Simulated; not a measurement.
BN: the effect of functional

The system is BN.

```
N B
1.0
     4.88009    0.00000    0.00000
     0.00000    2.59146    0.00000
     0.00000    0.00000    4.29205
N B
4 4
Cartesian
  1.5671 1.9436 0.4570
  3.3129 0.6479 3.8350
  0.8729 0.6479 2.6031
  4.0072 1.9436 1.6890
  1.6612 0.6479 3.8933
  0.7788 1.9436 1.7473
  4.1013 0.6479 2.5448
  3.2188 1.9436 0.3987
```

Measurements of this composition are mostly on another form, of space group No. 194.

Alike in all runs:

```yaml
Program: an electronic-structure code
Task: band structure
Potentials_or_basis: all-electron LAPW, scalar-relativistic
Basis_error_allowed: 0.002 eV/atom
k_mesh: 6 × 10 × 6
Occupations: fermi-dirac, width 0.05 eV
Spin: no spin polarisation
```

One run gave: gap on the mesh 6.18 eV; pressure -4.7 GPa; largest force 0.08 eV/Å. Which functional did it use?
A. PBEsol
B. r2SCAN
C. LDA

B.

```csv
functional,cutoff,gap on the mesh (eV),pressure (GPa),largest force (eV/Å)
LDA,440 eV (chosen from the basis error),5.52,-11.5,0.12
PBEsol,438 eV (chosen from the basis error),5.53,-4.8,0.06
r2SCAN,438 eV (chosen from the basis error),6.18,-4.7,0.08
```

A k mesh can miss the band edges.

Runs at the PBE level aren't shown here.

Wall-clock times with 8 atoms in the input: LDA band structure, 92 s; PBEsol band structure, 93 s; r2SCAN band structure, 1.7 min. They ran on 4 threads of Intel Xeon at 2.5 GHz (Skylake/Cascade Lake). Each time covers all that its run computed. The hosts were shared with other jobs. The program was a development build.
